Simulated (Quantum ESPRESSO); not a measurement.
# Ti2O (P-3m1) in Quantum ESPRESSO: notebook

One crystal, Ti2O, is run at these levels: PBE; tasks: single point.

Program: Quantum ESPRESSO 7.5. These are calculated values, not measurements. Logs are shortened: lines on timing, memory, paths and dates and some standing lists are left out, and cuts for length are marked.

## Step 1: The crystal as given

It takes space group P-3m1 (No. 164, trigonal). The conventional cell has a = 2.919 Å, b = 2.919 Å, c = 4.713 Å, α = 90.00°, β = 90.00°, γ = 120.00°. Ti (site symmetry 3m) has 3 O at 2.14 Å as nearest neighbours. O (site symmetry -3m) has 6 Ti at 2.14 Å as nearest neighbours.

## Step 2: Single point, PBE, collinear spin, ferromagnetic start

Input file pw.in:

```
&CONTROL
  calculation = 'scf'
  prefix = 'pwscf'
  outdir = './tmp'
  pseudo_dir = './pseudo'
  tprnfor = .true.
  tstress = .true.
  disk_io = 'nowf'
/
&SYSTEM
  ibrav = 0
  nat = 3
  ntyp = 2
  ecutwfc = 84
  nbnd = 25
  input_dft = 'pbe'
  occupations = 'smearing'
  smearing = 'fd'
  degauss = 0.00367493
  nspin = 2
  starting_magnetization(1) = 0.0833
  starting_magnetization(2) = 0
  tot_magnetization = 2
/
&ELECTRONS
  conv_thr = 6d-10
  electron_maxstep = 120
  mixing_beta = 0.3
/
ATOMIC_SPECIES
Ti    47.8670 Ti.upf
O     15.9990 O.upf
CELL_PARAMETERS angstrom
   2.9194000000    0.0000000000    0.0000000000
  -1.4597000000    2.5282745638    0.0000000000
   0.0000000000    0.0000000000    4.7130000000
ATOMIC_POSITIONS crystal
Ti     0.3333333333    0.6666666667    0.7212600000
Ti     0.6666666667    0.3333333333    0.2787400000
O      0.0000000000    0.0000000000    0.0000000000
K_POINTS automatic
4 4 2 0 0 0
```

Potentials or basis: PseudoDojo 0.4.1 SR LDA standard.

Run with:

```sh
$ OMP_NUM_THREADS=2 pw.x -in pw.in > pw.out
```

pw.out:

```text
This program is part of the open-source Quantum ESPRESSO suite
     for quantum simulation of materials; please cite
         "P. Giannozzi et al., J. Phys.:Condens. Matter 21 395502 (2009);
         "P. Giannozzi et al., J. Phys.:Condens. Matter 29 465901 (2017);
         "P. Giannozzi et al., J. Chem. Phys. 152 154105 (2020);
     in publications or presentations arising from this work. More details at

     IMPORTANT: XC functional enforced from input :
     Exchange-correlation= PBE
                           (   1   4   3   4   0   0   0)
     Any further DFT definition will be discarded
     Please, verify this is what you really want

     Message from routine setup:
     using ibrav=0 with symmetry is DISCOURAGED, use correct ibrav instead

     G-vector sticks info
     --------------------
     sticks:   dense  smooth     PW     G-vecs:    dense   smooth      PW
     Sum         703     703    199                24393    24393    3875

     Using Slab Decomposition

     bravais-lattice index     =            0
     lattice parameter (alat)  =       5.5169  a.u.
     unit-cell volume          =     234.7534 (a.u.)^3
     number of atoms/cell      =            3
     number of atomic types    =            2
     number of electrons       =        30.00 (up:  16.00, down:  14.00)
     number of Kohn-Sham states=           25
     kinetic-energy cutoff     =      84.0000  Ry
     charge density cutoff     =     336.0000  Ry
     scf convergence threshold =      6.0E-10
     mixing beta               =       0.3000
     number of iterations used =            8  plain     mixing
     Exchange-correlation= PBE
                           (   1   4   3   4   0   0   0)

     celldm(1)=   5.516866  celldm(2)=   0.000000  celldm(3)=   0.000000
     celldm(4)=   0.000000  celldm(5)=   0.000000  celldm(6)=   0.000000

     crystal axes: (cart. coord. in units of alat)
               a(1) = (   1.000000   0.000000   0.000000 )
               a(2) = (  -0.500000   0.866025   0.000000 )
               a(3) = (   0.000000   0.000000   1.614373 )

     reciprocal axes: (cart. coord. in units 2 pi/alat)
               b(1) = (  1.000000  0.577350 -0.000000 )
               b(2) = (  0.000000  1.154701  0.000000 )
               b(3) = (  0.000000 -0.000000  0.619436 )

     PseudoPot. # 1 for Ti read from file:
     Ti.upf
     Pseudo is Norm-conserving + core correction, Zval = 12.0
     Generated using ONCVPSP code by D. R. Hamann
     Using radial grid of 1568 points,  6 beta functions with:
                l(1) =   0
                l(2) =   0
                l(3) =   1
                l(4) =   1
                l(5) =   2
                l(6) =   2

     PseudoPot. # 2 for O  read from file:
     O.upf
     Pseudo is Norm-conserving + core correction, Zval =  6.0
     Generated using ONCVPSP code by D. R. Hamann
     Using radial grid of  926 points,  5 beta functions with:
                l(1) =   0
                l(2) =   0
                l(3) =   1
                l(4) =   1
                l(5) =   2

     atomic species   valence    mass     pseudopotential
     Ti               12.00    47.86700     Ti( 1.00)
     O                 6.00    15.99900     O ( 1.00)

     Starting magnetic structure
     atomic species   magnetization
     Ti              0.083
     O               0.000

     12 Sym. Ops., with inversion, found

   Cartesian axes

     site n.     atom                  positions (alat units)
         1        Ti     tau(   1) = (  -0.0000000   0.5773503   1.1643825  )
         2        Ti     tau(   2) = (   0.5000000   0.2886751   0.4499903  )
         3        O      tau(   3) = (   0.0000000   0.0000000   0.0000000  )

     number of k points=     8  Fermi-Dirac smearing, width (Ry)=  0.0037
                       cart. coord. in units 2pi/alat
        k(    1) = (   0.0000000   0.0000000   0.0000000), wk =   0.0312500
        k(    2) = (   0.0000000   0.0000000  -0.3097178), wk =   0.0312500
        k(    3) = (   0.0000000   0.2886751   0.0000000), wk =   0.1875000
        k(    4) = (   0.0000000   0.2886751  -0.3097178), wk =   0.1875000
        k(    5) = (   0.0000000  -0.5773503   0.0000000), wk =   0.0937500
        k(    6) = (   0.0000000  -0.5773503  -0.3097178), wk =   0.0937500
        k(    7) = (   0.2500000   0.4330127   0.0000000), wk =   0.1875000
        k(    8) = (   0.2500000   0.4330127  -0.3097178), wk =   0.1875000

     Dense  grid:    24393 G-vectors     FFT dimensions: (  36,  36,  54)

     Generating pointlists ...
     new r_m :   0.3020 (alat units)  1.6658 (a.u.) for type    1
     new r_m :   0.3020 (alat units)  1.6658 (a.u.) for type    2

     Initial potential from superposition of free atoms

     starting charge      29.9973, renormalised to      30.0000
     Starting wfcs are   24 randomized atomic wfcs +    1 random wfcs

     Self-consistent Calculation

     iteration #  1     ecut=    84.00 Ry     beta= 0.30
     Davidson diagonalization with overlap
     ethr =  1.00E-02,  avg # of iterations =  3.2

     total energy              =    -271.11289257 Ry
     estimated scf accuracy    <       0.33026257 Ry

     total magnetization       =     2.00 Bohr mag/cell
     absolute magnetization    =     2.00 Bohr mag/cell

     iteration #  2     ecut=    84.00 Ry     beta= 0.30
     Davidson diagonalization with overlap
     ethr =  1.10E-03,  avg # of iterations =  2.0

     total energy              =    -271.16148621 Ry
     estimated scf accuracy    <       0.03308091 Ry

     total magnetization       =     2.00 Bohr mag/cell
     absolute magnetization    =     2.00 Bohr mag/cell

     iteration #  3     ecut=    84.00 Ry     beta= 0.30
     Davidson diagonalization with overlap
     ethr =  1.10E-04,  avg # of iterations =  2.2

     total energy              =    -271.16499571 Ry
     estimated scf accuracy    <       0.00791120 Ry

     total magnetization       =     2.00 Bohr mag/cell
     absolute magnetization    =     2.00 Bohr mag/cell

     iteration #  4     ecut=    84.00 Ry     beta= 0.30
     Davidson diagonalization with overlap
     ethr =  2.64E-05,  avg # of iterations =  2.5

     total energy              =    -271.16624844 Ry
     estimated scf accuracy    <       0.00159688 Ry

[... 15 lines left out ...]

     iteration # 11     ecut=    84.00 Ry     beta= 0.30
     Davidson diagonalization with overlap
     ethr =  7.42E-11,  avg # of iterations =  3.1

     total energy              =    -271.16662467 Ry
     estimated scf accuracy    <          3.3E-09 Ry

     total magnetization       =     2.00 Bohr mag/cell
     absolute magnetization    =     2.00 Bohr mag/cell

     iteration # 12     ecut=    84.00 Ry     beta= 0.30
     Davidson diagonalization with overlap
     ethr =  1.11E-11,  avg # of iterations =  2.4

     total energy              =    -271.16662468 Ry
     estimated scf accuracy    <          8.1E-10 Ry

     total magnetization       =     2.00 Bohr mag/cell
     absolute magnetization    =     2.00 Bohr mag/cell

     iteration # 13     ecut=    84.00 Ry     beta= 0.30
     Davidson diagonalization with overlap
     ethr =  2.69E-12,  avg # of iterations =  2.1

     Magnetic moment per site  (integrated on atomic sphere of radius R)
     atom   1 (R=0.302)  charge=  9.1942  magn=  0.6005
     atom   2 (R=0.302)  charge=  9.1942  magn=  0.6005
     atom   3 (R=0.302)  charge=  5.8977  magn=  0.0358

     End of self-consistent calculation

 ------ SPIN UP ------------

          k = 0.0000 0.0000 0.0000 (  3025 PWs)   bands (ev):

   -40.8512 -40.6620 -17.8067 -17.1163 -17.1163 -16.9870 -16.9870 -16.9038
    -4.5961   8.4582  10.3796  10.3796  12.0043  15.3662  16.2257  16.2257
    16.2569  16.6843  16.6843  17.1705  17.1705  19.9808  19.9808  21.6299
    25.7785

          k = 0.0000 0.0000-0.3097 (  3002 PWs)   bands (ev):

   -40.8178 -40.6965 -17.5125 -17.2255 -17.1022 -17.1022 -17.0012 -17.0012
    -4.5143   7.9373  10.2764  10.2764  13.7521  14.1258  15.8569  15.8569
    17.2539  17.7353  17.7353  18.1043  18.1043  18.3292  18.3292  19.0987
    28.1649

          k = 0.0000 0.2887 0.0000 (  3050 PWs)   bands (ev):

   -40.7844 -40.6436 -17.6414 -17.4313 -17.2633 -17.2089 -17.0176 -16.9377
    -4.3154   8.7909   8.9546  10.1328  13.1743  14.1750  15.2672  16.5728
    16.9916  17.4544  17.5957  18.2793  18.3814  19.1350  19.6542  24.7659
    25.6223

          k = 0.0000 0.2887-0.3097 (  3042 PWs)   bands (ev):

   -40.7597 -40.6688 -17.5432 -17.5213 -17.1747 -17.1746 -17.0528 -17.0395
    -4.3046   8.7249   9.0274  10.1354  13.5638  14.5388  14.8404  16.5829
    16.6210  17.4970  17.5076  18.0344  18.2250  19.5758  20.2618  21.6645
    28.6466

          k = 0.0000-0.5774 0.0000 (  3070 PWs)   bands (ev):

   -40.7015 -40.6403 -17.7370 -17.5974 -17.2926 -17.2873 -17.0864 -17.0557
    -4.0704   7.8845   9.1725   9.8526  12.9829  14.2764  15.1669  17.0324
    17.4407  18.8621  18.8633  18.8669  19.0288  19.1425  20.6192  23.3632
    27.2953

          k = 0.0000-0.5774-0.3097 (  3052 PWs)   bands (ev):

   -40.6911 -40.6507 -17.7528 -17.7437 -17.2444 -17.1331 -17.1055 -17.0684
    -4.0879   7.8882   9.1508   9.9661  14.0831  14.3352  15.0669  15.3678
    16.5756  18.7013  18.8153  19.0674  19.0980  20.2432  21.3963  22.5940
    25.3118

          k = 0.2500 0.4330 0.0000 (  3064 PWs)   bands (ev):

   -40.7023 -40.6397 -17.6219 -17.5251 -17.4527 -17.2303 -17.1893 -17.0462
    -4.0762   8.3109   9.1881   9.4266  13.6942  14.1549  14.5766  16.9943
    17.6720  17.7301  18.0146  18.7313  19.3185  19.9737  21.0694  25.3152
    26.0953

          k = 0.2500 0.4330-0.3097 (  3066 PWs)   bands (ev):

   -40.6913 -40.6505 -17.6504 -17.6374 -17.4037 -17.2712 -17.0825 -17.0147
    -4.0746   8.3850   9.1771   9.2321  14.0894  14.6296  14.6746  16.8491
    16.8504  17.3823  18.4607  18.8378  19.2315  19.2597  22.1792  23.3721
    26.3970

 ------ SPIN DOWN ----------

          k = 0.0000 0.0000 0.0000 (  3025 PWs)   bands (ev):

   -40.0911 -39.9028 -17.0912 -16.3227 -16.3227 -16.1960 -16.1960 -16.1892
    -4.4944   8.7110  10.4992  10.4992  12.7220  16.0196  16.9613  17.0048
    17.0048  17.4835  17.4835  17.9755  17.9755  20.6750  20.6750  22.1810
    26.5101

          k = 0.0000 0.0000-0.3097 (  3002 PWs)   bands (ev):

   -40.0570 -39.9380 -16.7807 -16.5284 -16.3089 -16.3089 -16.2098 -16.2098
    -4.4154   8.2361  10.4145  10.4145  14.5085  14.7580  16.6553  16.6553
    17.9656  18.4678  18.4678  18.9322  18.9322  19.0390  19.0390  19.6437
    28.7214

          k = 0.0000 0.2887 0.0000 (  3050 PWs)   bands (ev):

   -40.0242 -39.8841 -16.9186 -16.6467 -16.4822 -16.4165 -16.2263 -16.2157
    -4.2251   9.0098   9.1526  10.2584  13.8356  14.9897  16.0663  17.3807
    17.7539  18.2461  18.3222  19.0628  19.0913  19.7880  20.3532  25.3433
    26.3223

          k = 0.0000 0.2887-0.3097 (  3042 PWs)   bands (ev):

   -39.9989 -39.9098 -16.7947 -16.7640 -16.4096 -16.3811 -16.2997 -16.2626
    -4.2153   8.9425   9.2002  10.2604  14.3336  15.2990  15.6602  17.3246
    17.4504  18.1968  18.2677  18.7548  19.0589  20.2601  20.9202  22.2368
    29.2629

          k = 0.0000-0.5774 0.0000 (  3070 PWs)   bands (ev):

   -39.9413 -39.8805 -16.9566 -16.8261 -16.5488 -16.5009 -16.3690 -16.2645
    -3.9920   8.1042   9.3512   9.9938  13.6571  15.1324  16.0299  17.8074
    18.2133  19.5144  19.6592  19.6712  19.8025  19.8311  21.2388  24.0452
    27.9273

          k = 0.0000-0.5774-0.3097 (  3052 PWs)   bands (ev):

   -39.9307 -39.8910 -16.9892 -16.9670 -16.4508 -16.3928 -16.3410 -16.3163
    -4.0090   8.1005   9.3247  10.0862  14.9380  14.9967  15.8911  16.1807
    17.3989  19.5327  19.6310  19.8041  19.8182  20.9263  22.0374  23.1014
    25.9523

          k = 0.2500 0.4330 0.0000 (  3064 PWs)   bands (ev):

   -39.9420 -39.8798 -16.8431 -16.7400 -16.7058 -16.4636 -16.4037 -16.3188
    -3.9973   8.5172   9.3559   9.5752  14.3437  15.0297  15.4664  17.7777
    18.3976  18.5319  18.7838  19.4290  20.0636  20.6656  21.7332  26.0049
    26.7825

          k = 0.2500 0.4330-0.3097 (  3066 PWs)   bands (ev):

   -39.9309 -39.8909 -16.8840 -16.8662 -16.6245 -16.4928 -16.3284 -16.2736
    -3.9957   8.5737   9.3431   9.4046  14.7806  15.5359  15.5941  17.5634
    17.5699  18.1498  19.1720  19.5864  19.9511  20.0143  22.8349  23.9927
    27.5307

     the spin up/dw Fermi energies are    16.8000   15.5019 ev

!    total energy              =    -271.16662468 Ry
     estimated scf accuracy    <          1.6E-10 Ry
     smearing contrib. (-TS)   =      -0.00255805 Ry
     internal energy E=F+TS    =    -271.16406663 Ry

     The total energy is F=E-TS. E is the sum of the following terms:
     one-electron contribution =     -68.13112442 Ry
     hartree contribution      =      50.14591508 Ry
     xc contribution           =     -43.82860863 Ry
     ewald contribution        =    -209.35024865 Ry

     total magnetization       =     2.00 Bohr mag/cell
     absolute magnetization    =     2.00 Bohr mag/cell

     convergence has been achieved in  13 iterations

     Forces acting on atoms (cartesian axes, Ry/au):

     atom    1 type  1   force =     0.00000000    0.00000000    0.05140190
     atom    2 type  1   force =     0.00000000   -0.00000000   -0.05140190
     atom    3 type  2   force =     0.00000000    0.00000000    0.00000000

     Total force =     0.072693     Total SCF correction =     0.000005

     Computing stress (Cartesian axis) and pressure

          total   stress  (Ry/bohr**3)                   (kbar)     P=      152.03
   0.00097500  -0.00000000   0.00000000          143.43       -0.00        0.00
   0.00000000   0.00097500   0.00000000            0.00      143.43        0.00
   0.00000000   0.00000000   0.00115041            0.00        0.00      169.23

=------------------------------------------------------------------------------=
   JOB DONE.
=------------------------------------------------------------------------------=
```

Wall time 43 s (2 threads of Arm Neoverse V1, shared host); peak memory 0.08 GiB.

Results:

| Quantity | Value |
| --- | --- |
| Free energy | -3689.4099 eV |
| Pressure | 15.2 GPa |
| Largest force | 1.322 eV/Å |
| Net moment | 2.00 μB per cell |
| Absolute moment | 2.00 μB per cell |
| Site moments | Ti +0.60; O +0.04 μB |
| Valence electrons inside the program's atomic spheres | Ti 9.19; O 5.90 |

Forces on the atoms (eV/Å):
```
Ti   0.000  0.000  1.322
Ti   0.000  0.000 -1.322
O    0.000  0.000  0.000
```

Caveat: the k mesh is coarse (spacing up to 0.67 Å⁻¹), so the values aren't converged; the potentials were made for another functional, which shifts forces and pressure; the total moment is fixed, so each spin has its own Fermi level.

## Step 3: Single point, PBE (cell strained at random at fixed volume)

Input file pw.in:

```
&CONTROL
  calculation = 'scf'
  prefix = 'pwscf'
  outdir = './tmp'
  pseudo_dir = './pseudo'
  tprnfor = .true.
  tstress = .true.
  disk_io = 'nowf'
/
&SYSTEM
  ibrav = 0
  nat = 3
  ntyp = 2
  ecutwfc = 70
  nbnd = 22
  occupations = 'smearing'
  smearing = 'fd'
  degauss = 0.00367493
/
&ELECTRONS
  conv_thr = 6d-10
  electron_maxstep = 120
  mixing_beta = 0.5
/
ATOMIC_SPECIES
Ti    47.8670 Ti_ONCV_PBE-1.2.upf
O     15.9990 O_ONCV_PBE-1.2.upf
CELL_PARAMETERS angstrom
   2.8898700000    0.0497180000    0.0191010000
  -1.4018780000    2.5048910000   -0.0108630000
   0.0308360000   -0.0024460000    4.7599820000
ATOMIC_POSITIONS crystal
Ti     0.3333333333    0.6666666667    0.7212600000
Ti     0.6666666667    0.3333333333    0.2787400000
O      0.0000000000    0.0000000000    0.0000000000
K_POINTS automatic
4 4 2 0 0 0
```

Potentials or basis: SG15 PBE 1.2.

Run with:

```sh
$ OMP_NUM_THREADS=2 pw.x -in pw.in > pw.out
```

It took 39 s on 2 threads of Arm Neoverse V1, shared host; peak memory 0.06 GiB.

It converged, with:

* Free energy: -3577.8226 eV
* Largest force: 1.100 eV/Å
* Band gap on the k mesh: none (metal or under the smearing width)

Forces in eV/Å, atoms in the order of the input:
```
Ti  -0.064  0.022  1.098
Ti   0.064 -0.022 -1.098
O    0.000  0.000  0.000
```

Levels at points of the mesh, in eV from the Fermi level:
| k point | band 11 | band 12 | band 13 | band 14 | band 15 | band 16 | band 17 | band 18 | band 19 | band 20 |
| --- | --- | --- | --- | --- | --- | --- | --- | --- | --- | --- |
| (0.00, 0.00, 0.00) | -5.41 | -5.27 | -3.46 | -0.14 | 0.62 | 0.65 | 0.97 | 1.11 | 1.42 | 1.66 |
| (0.00, 0.00, -0.50) | -5.49 | -5.36 | -1.75 | -1.38 | 0.23 | 0.67 | 1.65 | 2.09 | 2.40 | 2.64 |
| (0.00, -0.50, 0.00) | -6.60 | -5.83 | -2.49 | -1.11 | -0.17 | 1.42 | 2.10 | 3.25 | 3.37 | 3.47 |
| (0.00, -0.50, -0.50) | -6.61 | -5.73 | -1.33 | -1.16 | -0.37 | -0.09 | 1.22 | 3.24 | 3.32 | 3.61 |
| (-0.50, 0.00, 0.00) | -6.61 | -5.79 | -2.49 | -1.15 | -0.15 | 1.42 | 2.15 | 3.30 | 3.40 | 3.45 |
| (-0.50, 0.00, -0.50) | -6.61 | -5.69 | -1.33 | -1.22 | -0.38 | -0.07 | 1.25 | 3.23 | 3.35 | 3.56 |
| (-0.50, -0.50, 0.00) | -6.60 | -6.02 | -2.53 | -0.99 | -0.17 | 1.48 | 1.93 | 3.25 | 3.33 | 3.49 |
| (-0.50, -0.50, -0.50) | -6.62 | -5.92 | -1.32 | -1.04 | -0.29 | -0.13 | 1.05 | 3.39 | 3.45 | 3.62 |

Caveat: the k mesh is coarse (spacing up to 0.66 Å⁻¹), so the values aren't converged; the cutoff is too short for stress, so the log's stress isn't used; semilocal functionals often make such compounds metallic where correlation or magnetic order opens a gap, which also shifts bond lengths.

## Step 4: Single point, PBE

pw.in: that of step 3 with these lines changed.

```diff
@@ -28,5 +28,5 @@
 CELL_PARAMETERS angstrom
-   2.8898700000    0.0497180000    0.0191010000
-  -1.4018780000    2.5048910000   -0.0108630000
-   0.0308360000   -0.0024460000    4.7599820000
+   2.9194000000    0.0000000000    0.0000000000
+  -1.4597000000    2.5282745638    0.0000000000
+   0.0000000000    0.0000000000    4.7130000000
 ATOMIC_POSITIONS crystal
```

Run with:

```sh
$ OMP_NUM_THREADS=2 pw.x -in pw.in > pw.out
```

Run time: 15 s. Hardware: 2 threads of Arm Neoverse V1, shared host; peak memory 0.05 GiB.

Results (log left out):

| Item | Value |
| --- | --- |
| Free energy | -3577.8398 eV |
| Largest force | 1.233 eV/Å |
| Band gap on the k mesh | none (metal or under the smearing width) |

Forces on the atoms (eV/Å):
```
Ti   0.000  0.000  1.233
Ti   0.000  0.000 -1.233
O    0.000  0.000  0.000
```

Levels at points of the mesh, in eV from the Fermi level:
```
             k point  band 13  band 14  band 15  band 16  band 17  band 18
  (0.00, 0.00, 0.00)    -3.41    -0.10     0.72     0.77     0.77     1.25
 (0.00, 0.00, -0.50)    -1.69    -1.29     0.42     0.42     1.75     2.29
 (0.00, -0.50, 0.00)    -2.50    -1.08    -0.16     1.57     2.00     3.31
(0.00, -0.50, -0.50)    -1.29    -1.11    -0.32    -0.08     1.14     3.27
```

Caveat: the k mesh is coarse (spacing up to 0.67 Å⁻¹), so the values aren't converged; the cutoff is too short for stress, so the log's stress isn't used; semilocal functionals often make such compounds metallic where correlation or magnetic order opens a gap, which also shifts bond lengths; forces of over 1 eV/Å show positions far from the minimum, so gaps and moduli don't describe the material at rest.

## Step 5: The runs side by side

| potentials or basis | spin | fixed moment (μB) | cell | cutoff (eV) | mixing beta | gap on the mesh (eV) | largest force (eV/Å) |
| --- | --- | --- | --- | --- | --- | --- | --- |
| PseudoDojo 0.4.1 SR LDA standard | collinear, ferromagnetic start | 2 | as given | 1143 | 0.3 | - | 1.32 |
| SG15 PBE 1.2 | off | - | cell strained at random at fixed volume | 952 | 0.5 | none | 1.10 |
| SG15 PBE 1.2 | off | - | as given | 952 | 0.5 | none | 1.23 |

Alike in all rows: task single point; level PBE; k mesh 4 × 4 × 2; smearing fermi-dirac 0.05 eV; the mesh is coarse, so values aren't converged.

Caveats: all runs use coarse meshes; semilocal functionals often make such compounds metallic where correlation or magnetic order opens a gap, which also shifts bond lengths (some runs); the potentials were made for another functional, which shifts forces and pressure (some runs); the total moment is fixed, so each spin has its own Fermi level (some runs); forces of over 1 eV/Å show positions far from the minimum, so gaps and moduli don't describe the material at rest (some runs).

Absolute energies hang on the potentials; compare differences alone.
